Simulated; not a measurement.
CaAs2Pd2: the effect of dispersion

Crystal: CaAs2Pd2.

```xyz
5
Lattice="-2.1549 2.1549 5.1134 2.1549 -2.1549 5.1134 2.1549 2.1549 -5.1134" Properties=species:S:1:pos:R:3 pbc="T T T"
Pd    2.1549    0.0000    2.5567
Pd    0.0000    2.1549    2.5567
As    0.0000    0.0000    6.3432
As    0.0000    0.0000    3.8836
Ca    0.0000    0.0000    0.0000
```

The cell is a database's computed one.

Alike in all runs:

| Property | Result |
| --- | --- |
| Program | unnamed code |
| Task | relaxation of cell and atoms |
| Functional | PBEsol |
| Potentials or basis | built-in PAW |
| Cutoff | 420 eV (not typed: the program's choice for these potentials) |
| k mesh | 9 × 9 × 9 |
| Occupations | fermi-dirac, width 0.05 eV |
| Spin | no spin polarisation |

Each run relaxes the cell or the atoms first.

```csv
dispersion,relaxed volume (Å³/atom),relaxed volume (Å³/atom)
none,?,?
D3(BJ),17.76,17.76
D3(BJ)-ATM,17.90,17.90
D4,18.18,18.18
```

What does the run with dispersion none give?

Relaxed volume 18.53 Å³/atom; relaxed volume 18.53 Å³/atom.

Caveats: the plane-wave basis is chosen anew once the cell has moved, so the energies of steps on either side of that aren't comparable; the PAW data sets come from PBE, with cores solved anew for the run's functional, which leaves a small shift of forces and pressure; pairwise dispersion overbinds metals, which lowers pressure and volume (some runs).

Timing: 4 timed runs behind this (inputs of 5 atoms) needed 89 s to 1.7 min of wall time each, on one thread of Intel Xeon at 2.3 GHz. Among them: PBEsol+D4 cell relaxation, 89 s; PBEsol cell relaxation, 96 s; PBEsol+D3(BJ) cell relaxation, 1.7 min. The times give a sense of scale, and aren't a controlled comparison. The hosts were shared, so the times are rough. The program was a development build.
